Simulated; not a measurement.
# TaRu (Pm-3m): reference runs

How does TaRu come out in PBEsol? The cell is run as given and disturbed.

Everything below comes from runs of the program. Logs are shortened: lines on timing, memory, paths and dates and some standing lists are left out, and cuts for length are marked.

## (1) Starting point

It takes space group Pm-3m (No. 221, cubic). Conventional cell: a = 3.187 Å, b = 3.187 Å, c = 3.187 Å, α = 90.00°, β = 90.00°, γ = 90.00°. Ta (site symmetry m-3m) is surrounded by 8 Ru at 2.76 Å. Ru (site symmetry m-3m) is surrounded by 8 Ta at 2.76 Å.

## (2) Single point, PBEsol

input.yaml reads:

```yaml
crystal:
  lattice:
    - [3.187, 0.0, 0.0]
    - [0.0, 3.187, 0.0]
    - [0.0, 0.0, 3.187]
  atoms:
    - { symbol: Ta, position: [0.5, 0.5, 0.5] }
    - { symbol: Ru, position: [0.0, 0.0, 0.0] }
kpoints:
  mp_grid: { grid: [8, 8, 8] }
scf:
  occupations: { method: fermi_dirac, width: 0.05 }
hamiltonian:
  xc: pbesol
  pseudopotentials: { kind: all_electron, lapw: { basis_error: 0.001 } }
output:
  forces: true
  stress: true
  eigenvalues: true
  populations: true
```

Potentials or basis: all-electron LAPW, scalar-relativistic.

On the command line:

```console
dft run input.yaml --threads 1 --pin off --max-ram 3072MiB --backend cpu --events-out ev --progress --plain --runs-dir out
```

What it wrote:

```text
Warning: RAYON_NUM_THREADS=1 ignored (pool sized by the plan → 1); use --threads N
Ta: projections on atomic orbitals take those of the free atom 1s2 2s2 2p6 3s2 3p6 3d10 4s2 4p6 4d10 4f14 5s2 5p6 5d3 6s2, of charge +0.00 (hamiltonian.pseudopotentials.projection_atoms)
Ru: projections on atomic orbitals take those of the free atom 1s2 2s2 2p6 3s2 3p6 3d10 4s2 4p6 4d7 5s1, of charge +0.00 (hamiltonian.pseudopotentials.projection_atoms)
LAPW: plane waves up to 8.430 Å⁻¹, error target 1.0e-3 eV per atom; small_component_spin mean_spin; Ru in spheres of 1.348 Å, 26 of its electrons in bands, Dirac shells []; Ta in spheres of 1.412 Å, 43 of its electrons in bands, Dirac shells [] (how accurate: hamiltonian.pseudopotentials.lapw.basis_error, Limitations)
Engine: dft, aarch64-unknown-linux-gnu
Pseudopotentials: kind: all_electron
Pseudopotential: Ta, LAPW, valence charge 43, lapw/all_electron/scalar/gaussian/Ta, Koelling and Harmon's equation, gaussian nucleus
Pseudopotential: Ru, LAPW, valence charge 26, lapw/all_electron/scalar/gaussian/Ru, Koelling and Harmon's equation, gaussian nucleus
Functional definition: PBEsol
  exchange = pbesol_x
  correlation = pbesol_c
Crystal: 2 atoms, lattice volume = 32.370 Å³
Basis set: ecut = 270.7474971740206 eV, 341 PW (Γ), exchange–correlation at level 2
Bands: 42, of which v1, the nominal top of the filled ones, is band 35 counted from 1 (34 counted from 0)
Symmetry: 48 space group operations
Space group: Pm-3m (ITA 221), of the structure as read, at distance tolerance 3.2e-5 Å
k-points: 35 of 512
Non-local potential: Ta, projectors of the file, none
Non-local potential: Ru, projectors of the file, none
Initial density: superposition of atomic densities (chi_scale 0.1, normalization cell, long waves kept (reshape's long-wave potential 0.00 eV rms))
Initial wavefunctions: plane waves of lowest kinetic energy (no species holds an atomic orbital)
Functional: x = pbesol(κ = 0.804, μ = 0.12345679012345678), c = pbesol(β = 0.046)
iter 1 solved again at ethr=2.07e-3 eV; its pass at ethr=1.00e-1 eV (dr2=1.43e0 eV) is discarded
SCF iter   1: F=—  HF=-547677.967985 eV  |F-HF|=—  |Δ(HF+E_count)|=         —  Δρ=6.20e-2  dr2=1.43e0  ethr=2.07e-3  ⟨swp⟩=2.0  Hψ=8975  notcnv=0
preconditioner: auto → Kerker (q_TF=auto, 3.095 Å⁻¹)  [metal: Δε(μ)=0.042 eV  Ē_g=20.909 eV  σ=0.050 eV  W_gap=0.20  n_scr=18 (ndim 8)  ℏωp=37.5 eV  f_vac=0.000  D(μ)=2.32/eV (n_scr^D=26)]
SCF iter   2: F=—  HF=-547678.955817 eV  |F-HF|=—  |Δ(HF+E_count)|=   9.88e-1  Δρ=9.63e-2  dr2=5.71e0  ethr=2.07e-3  ⟨swp⟩=2.3  Hψ=4320  notcnv=0  recentre
preconditioner: auto → Resta (q_TF=auto, 3.095 Å⁻¹)  ε∞=4.2  [insulator: Δε(μ)=0.171 eV  Ē_g=20.919 eV  σ=0.050 eV  W_gap=0.67  n_scr=18 (ndim 8)  ℏωp=37.5 eV  f_vac=0.000  D(μ)=0.67/eV (n_scr^D=0)  ε∞_Penn≈4.2]
iter 3 solved again at ethr=1.41e-4 eV; its pass at ethr=2.07e-3 eV (dr2=9.75e-2 eV) is discarded
SCF iter   3: F=—  HF=-547676.989154 eV  |F-HF|=—  |Δ(HF+E_count)|=    1.97e0  Δρ=2.15e-2  dr2=9.75e-2  ethr=1.41e-4  ⟨swp⟩=2.0  Hψ=7212  notcnv=0
SCF iter   4: F=—  HF=-547676.872386 eV  |F-HF|=—  |Δ(HF+E_count)|=         —  Δρ=5.96e-3  dr2=1.01e-2  ethr=1.41e-4  ⟨swp⟩=2.0  Hψ=4439  notcnv=0
the basis was enlarged: its passes take 279.7 KiB over the memory plan, 1 of 1 planned eigensolver slots
SCF iter   5: F=—  HF=-547676.867335 eV  |F-HF|=—  |Δ(HF+E_count)|=   5.05e-3  Δρ=4.47e-3  dr2=6.26e-3  ethr=1.47e-5  ⟨swp⟩=2.0  Hψ=4356  notcnv=0
SCF iter   6: F=—  HF=-547676.869660 eV  |F-HF|=—  |Δ(HF+E_count)|=   2.33e-3  Δρ=3.88e-3  dr2=9.18e-3  ethr=9.08e-6  ⟨swp⟩=2.0  Hψ=4351  notcnv=0
SCF iter   7: F=—  HF=-547676.867772 eV  |F-HF|=—  |Δ(HF+E_count)|=   1.89e-3  Δρ=2.23e-3  dr2=3.05e-3  ethr=9.08e-6  ⟨swp⟩=2.0  Hψ=3947  notcnv=0
SCF iter   8: F=—  HF=-547676.867156 eV  |F-HF|=—  |Δ(HF+E_count)|=   6.16e-4  Δρ=5.11e-4  dr2=1.54e-4  ethr=4.42e-6  ⟨swp⟩=2.0  Hψ=4198  notcnv=0
SCF iter   9: F=—  HF=-547676.867120 eV  |F-HF|=—  |Δ(HF+E_count)|=   3.58e-5  Δρ=1.55e-4  dr2=1.40e-5  ethr=2.23e-7  ⟨swp⟩=2.0  Hψ=4356  notcnv=0
SCF iter  10: F=-547676.867118 eV  HF=-547676.867118 eV  |F-HF|=2.10e-9  |Δ(HF+E_count)|=   2.67e-6  Δρ=9.34e-6  dr2=3.06e-8  ethr=2.02e-8  ⟨swp⟩=2.0  Hψ=4356  notcnv=0
SCF 1 converged in 10 iterations: F = -547676.867118 eV  dr2 = 3.06e-8
SCF converged after 10 iterations
Free energy (F): -547676.867118 eV
Harris-Foulkes:  -547676.867118 eV  (|F-HF|=2.10e-9)
Internal energy: -547676.839943 eV  (E = F + TS)
E sigma→0 (E₀):  -547676.853530 eV
Entropy (-TS):   -0.027175 eV (-13.587 meV/atom)
Fermi energy:    25.300142 eV
--- Per-component energies (eV) ---
  E_band       = -6585.971910
  E_kinetic    = 601884.559111
  E_xc         = -12074.054212
  E_electrostatic = -1137487.344842  (all electrons and nuclei)
  E_smearing   = -0.027175  (= −TS)
  E_closure    = 0.000000  (closes the sum)
  E_atoms      = -547655.755643  (free atoms, spherical and without spin; not in F)
  Σ components = -547676.867118   (vs F -547676.867118, Δ=0.00e0)
  Basis errors (estimates in eV, not in F): energy 2.5e-4 per atom: plane waves 2.2e-4 (1.1e-4 summed), levels above the bands 5.3e-83, relativity 3.6e-8, radial functions 3.3e-5, core shells 8.2e-7; eigenvalues (radial functions only) 3.4e-6; not estimated: angular momenta, meshes, grids; target (lapw.basis_error) 1.0e-3; muffin-tin radii Ru 1.348 Å, Ta 1.412 Å
--- Forces (eV/Å), atoms counted from 1 ---
  atom   1  Ta    -0.00000000    -0.00000000     0.00000000
  atom   2  Ru    -0.00000000     0.00000000    -0.00000000
  max |Σ_I F_I| component: 1.04e-29 eV/Å
--- Stress (GPa, compression-positive) ---
      -10.590169      -0.000000       0.000000
       -0.000000     -10.590169       0.000000
        0.000000       0.000000     -10.590169
  P = ⅓ Tr σ = -10.5902 GPa (-105.902 kbar)
--- Band table (eV; the first three rows and the last of 35) ---
  k-point 0: bands = ["-370.3108", "-370.3108", "-370.3108", "-244.6839", "-244.6839", "-244.6491", "-244.6491", "-244.6491", "-192.0956", "-192.0956", "-192.0859", "-192.0859", "-192.0859", "-47.7651", "-43.3227", "-17.7642", "-17.7642", "-17.7642", "-9.6710", "-9.6710", "-9.6710", "4.8410", "4.8410", "4.8410", "4.8456", "4.8456", "4.8456", "4.8527", "16.4953", "19.4873", "19.4873", "22.9678", "22.9678", "22.9678", "26.2837", "26.2837", "29.2938", "29.2938", "29.2938", "33.1804", "33.1804", "33.1804"]
  k-point 1: bands = ["-370.3108", "-370.3108", "-370.3108", "-244.6839", "-244.6839", "-244.6491", "-244.6491", "-244.6491", "-192.0956", "-192.0956", "-192.0859", "-192.0859", "-192.0859", "-47.7639", "-43.3214", "-17.7774", "-17.7615", "-17.7615", "-9.7189", "-9.6710", "-9.6710", "4.8401", "4.8418", "4.8418", "4.8425", "4.8461", "4.8461", "4.8520", "16.8357", "19.6587", "19.7401", "22.9400", "22.9400", "23.0798", "25.8983", "26.4165", "28.3045", "28.3045", "29.0615", "32.1657", "34.5309", "34.5309"]
  k-point 2: bands = ["-370.3108", "-370.3108", "-370.3108", "-244.6839", "-244.6839", "-244.6491", "-244.6491", "-244.6491", "-192.0956", "-192.0956", "-192.0859", "-192.0859", "-192.0859", "-47.7608", "-43.3184", "-17.8093", "-17.7552", "-17.7552", "-9.8330", "-9.6709", "-9.6709", "4.8354", "4.8379", "4.8423", "4.8423", "4.8490", "4.8490", "4.8503", "17.7792", "20.1580", "20.3458", "22.9041", "22.9041", "23.3834", "24.9202", "26.6526", "26.8098", "26.8098", "28.4798", "30.4074", "37.0871", "37.0871"]
  k-point 34: bands = ["-370.3108", "-370.3108", "-370.3108", "-244.6839", "-244.6839", "-244.6491", "-244.6491", "-244.6491", "-192.0956", "-192.0956", "-192.0859", "-192.0859", "-192.0859", "-47.7436", "-43.2892", "-17.8382", "-17.8382", "-17.8382", "-9.9324", "-9.9324", "-9.9324", "4.8352", "4.8352", "4.8352", "4.8436", "4.8532", "4.8532", "4.8532", "21.5930", "21.5930", "21.5930", "22.3670", "22.3670", "22.3670", "25.0257", "25.0257", "29.4905", "29.4905", "32.1604", "32.8158", "34.5726", "34.5726"]
--- Löwdin populations: 2 sites ---
  site symbol       q [e]
     0     Ta     72.7024
     1     Ru     44.0736
  spilling = 0.001914 (of n_electrons = 117.000000)
```

Run time: 20 s. Hardware: 1 thread of Arm Neoverse V1, shared host; peak memory 0.35 GiB.

Results:

| Property | Result |
| --- | --- |
| Free energy | -547676.8671 eV |
| Pressure | -10.6 GPa |
| Band gap on the k mesh | none (metal or under the smearing width) |

Levels at points of the mesh, in eV from the Fermi level:
```csv
k point,band 33,band 34,band 35,band 36,band 37,band 38
"(0.00, 0.00, 0.00)",-2.33,-2.33,0.98,0.98,3.99,3.99
"(0.00, 0.00, -0.50)",-2.33,-2.33,-1.35,-0.04,-0.04,0.78
"(0.00, -0.50, -0.50)",-0.35,0.08,0.49,0.49,1.59,4.01
"(-0.50, -0.50, -0.50)",-2.93,-2.93,-0.27,-0.27,4.19,4.19
```

The run has no spin-orbit coupling, so splittings on Ta are missing.

## (3) Single point, PBEsol (atoms moved at random, drawn with an rms of 0.05 Å)

Edit input.yaml of step 2 so:

```diff
@@ -6,4 +6,4 @@
   atoms:
-    - { symbol: Ta, position: [0.5, 0.5, 0.5] }
-    - { symbol: Ru, position: [0.0, 0.0, 0.0] }
+    - { symbol: Ta, position: [0.484248, 0.499521, 0.50697] }
+    - { symbol: Ru, position: [-0.002346, -0.016601, 0.006169] }
 kpoints:
```

Potentials or basis: all-electron LAPW, scalar-relativistic.

On the command line:

```console
dft run input.yaml --threads 1 --pin off --max-ram 3072MiB --backend cpu --events-out ev --progress --plain --runs-dir out
```

What it wrote:

```text
Warning: RAYON_NUM_THREADS=1 ignored (pool sized by the plan → 1); use --threads N
Ta: projections on atomic orbitals take those of the free atom 1s2 2s2 2p6 3s2 3p6 3d10 4s2 4p6 4d10 4f14 5s2 5p6 5d3 6s2, of charge +0.00 (hamiltonian.pseudopotentials.projection_atoms)
Ru: projections on atomic orbitals take those of the free atom 1s2 2s2 2p6 3s2 3p6 3d10 4s2 4p6 4d7 5s1, of charge +0.00 (hamiltonian.pseudopotentials.projection_atoms)
LAPW: plane waves up to 8.636 Å⁻¹, error target 1.0e-3 eV per atom; small_component_spin mean_spin; Ru in spheres of 1.318 Å, 26 of its electrons in bands, Dirac shells []; Ta in spheres of 1.387 Å, 43 of its electrons in bands, Dirac shells [] (how accurate: hamiltonian.pseudopotentials.lapw.basis_error, Limitations)
[... 1 set-up line as earlier in the session ...]
[... 62 lines left out ...]
  k-point 2: bands = ["-370.3029", "-370.3023", "-370.3023", "-244.6838", "-244.6818", "-244.6492", "-244.6480", "-244.6472", "-192.0873", "-192.0873", "-192.0778", "-192.0774", "-192.0773", "-47.7617", "-43.3109", "-17.8124", "-17.7590", "-17.7537", "-9.8266", "-9.6654", "-9.6644", "4.8436", "4.8463", "4.8501", "4.8505", "4.8571", "4.8573", "4.8586", "17.7819", "20.1513", "20.3410", "22.8854", "22.9106", "23.3788", "24.8749", "26.6312", "26.8590", "26.8734", "28.4867", "30.4058", "37.0353", "37.0984"]
  k-point 259: bands = ["-370.3029", "-370.3023", "-370.3023", "-244.6838", "-244.6818", "-244.6492", "-244.6480", "-244.6472", "-192.0873", "-192.0873", "-192.0778", "-192.0774", "-192.0773", "-47.7444", "-43.2817", "-17.8423", "-17.8416", "-17.8368", "-9.9266", "-9.9258", "-9.9257", "4.8431", "4.8434", "4.8435", "4.8519", "4.8610", "4.8615", "4.8616", "21.5873", "21.5877", "21.5914", "22.3680", "22.3797", "22.3829", "25.0206", "25.0221", "29.4923", "29.4924", "32.1328", "32.7532", "34.5320", "34.5733"]
--- Löwdin populations: 2 sites ---
  site symbol       q [e]
     0     Ta     72.7046
     1     Ru     44.0733
  spilling = 0.001898 (of n_electrons = 117.000000)
```

populations.tsv:

```text
# site	symbol	l	j	q
# orbitals = lowdin
# n_electrons = 117.000000
# spilling = 0.001898
# projection_atom_Ta: 1s2 2s2 2p6 3s2 3p6 3d10 4s2 4p6 4d10 4f14 5s2 5p6 5d3 6s2
# projection_atom_Ru: 1s2 2s2 2p6 3s2 3p6 3d10 4s2 4p6 4d7 5s1
0	Ta	0_1S	-	1.999999
0	Ta	0_2S	-	1.999981
0	Ta	0_3S	-	1.999763
0	Ta	0_4S	-	1.997540
0	Ta	0_5S	-	1.960837
0	Ta	0_6S	-	0.886126
0	Ta	1_2P	-	6.000000
0	Ta	1_3P	-	5.999998
0	Ta	1_4P	-	5.999933
0	Ta	1_5P	-	5.990833
0	Ta	2_3D	-	9.999999
0	Ta	2_4D	-	9.999968
0	Ta	2_5D	-	3.870306
0	Ta	3_4F	-	13.999320
1	Ru	0_1S	-	1.999996
1	Ru	0_2S	-	1.999838
1	Ru	0_3S	-	1.997277
1	Ru	0_4S	-	1.955621
1	Ru	0_5S	-	0.807891
1	Ru	1_2P	-	5.999999
1	Ru	1_3P	-	5.999903
1	Ru	1_4P	-	5.985630
1	Ru	2_3D	-	9.999982
1	Ru	2_4D	-	7.327168
```

Run time: 3.9 min. Hardware: 1 thread of Arm Neoverse V1, shared host; peak memory 0.91 GiB.

What came out:

```
Free energy            : -547676.8594 eV
Pressure               : -10.3 GPa
Largest force          : 0.230 eV/Å
Band gap on the k mesh : none (metal or under the smearing width)
```

Forces in eV/Å, atoms in the order of the input:
```
Ta   0.149 -0.176 -0.009
Ru  -0.149  0.176  0.009
```
